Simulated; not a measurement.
The system is TaSe2.

```
CELL_PARAMETERS angstrom
3.50985 0.00000 0.00000
-1.75492 3.03962 0.00000
0.00000 0.00000 6.59960
ATOMIC_POSITIONS crystal
Ta 0.00000 0.00000 0.00000
Se 0.33333 0.66667 0.24661
Se 0.66667 0.33333 0.75339
```

The cell is a database's computed one.

Program: an electronic-structure code. Alike in all runs: task band structure; potentials or basis built-in PAW; cell as given; smearing fermi-dirac 0.05 eV.

Problem. Order these runs on this cell by their pressure, lowest first.
A. level BLYP; spin off; k mesh 9 × 9 × 4; cutoff (eV) 420
B. level r2SCAN; spin SOC, no magnetisation; k mesh 7 × 7 × 3; cutoff (eV) 500
C. level revPBE; spin off; k mesh 9 × 9 × 4; cutoff (eV) 420

Solution. B (-0.2 GPa), C (2.9 GPa), A (6.1 GPa).

Caveats: the PAW data sets come from PBE, with cores solved anew for the run's functional, which leaves a small shift of forces and pressure; this functional lacks dispersion, which binds the layers, so the pressure and a relaxed spacing across them are unreliable (some runs).

Runs at the PBE level aren't shown here.

Wall-clock times with 3 atoms in the input: BLYP band structure, 3.9 s; revPBE band structure, 5.1 s; r2SCAN band structure with spin-orbit coupling, 60 s. They ran on 2 threads of Intel Xeon Platinum 8375C (Ice Lake). This isn't a like-for-like benchmark. The hosts were shared with other jobs. The program was a development build.
